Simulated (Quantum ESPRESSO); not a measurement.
## SbAs in Quantum ESPRESSO: convergence with k mesh

SbAs:

```xyz
2
Lattice="2.0327 1.1736 3.7166 -2.0327 1.1736 3.7166 0.0000 -2.3472 3.7166" Properties=species:S:1:pos:R:3 pbc="T T T"
Sb    0.0000    0.0000    8.5954
As    0.0000    0.0000    2.5544
```

The cell is a database's computed one.

| Property | Result |
| --- | --- |
| Program | Quantum ESPRESSO 7.5 |
| Task | single point |
| Functional | LDA |
| Potentials or basis | PseudoDojo 0.4.1 SR LDA stringent |
| Cutoff | 1361 eV |
| Density cutoff | 5442 eV |
| k mesh | 1 × 1 × 1 |
| Occupations | fermi-dirac, width 0.1 eV |
| Spin | no spin polarisation |

These are the settings of the first run; the series varies k mesh, with any setting tied to it.

Hardware: 1 thread of Arm Neoverse V1, with other jobs on the host.

| k mesh | energy less the tightest run, at zero smearing (meV/atom) | pressure (GPa) | largest force (eV/Å) | SCF cycles | CPU time (s) | peak memory (GiB) |
| --- | --- | --- | --- | --- | --- | --- |
| 1 × 1 × 1 | 4449.71 | 41.52 | 2.897 | 9 | 4.8 | 0.08 |
| 2 × 2 × 2 | 814.91 | 3.49 | 2.053 | 9 | 16 | 0.09 |
| 3 × 3 × 3 | -81.17 | -3.20 | 0.206 | 9 | 26 | 0.09 |
| 4 × 4 × 4 | -37.02 | -3.48 | 0.222 | 8 | 49 | 0.12 |
| 5 × 5 × 5 | -19.69 | -3.40 | 0.102 | 8 | 72 | 0.13 |
| 6 × 6 × 6 | -13.15 | -3.23 | 0.047 | 8 | 120 | 0.17 |
| 7 × 7 × 7 | -5.07 | -3.21 | 0.001 | 8 | 160 | 0.21 |
| 8 × 8 × 8 | 0.00 | -3.15 | 0.011 | 8 | 260 | 0.27 |

Against the tightest run, the pressure stays within 0.1 GPa from 6 × 6 × 6 on. Not settled before the last step: the energy (to 1 meV/atom), the largest force (to 0.005 eV/Å). Meshes of other sizes hit other points, so gaps and Fermi surfaces needn't settle smoothly. The tightest run that finished is the yardstick and may itself not be fully converged.

Spin-orbit coupling is left out, which matters for the levels of Sb.
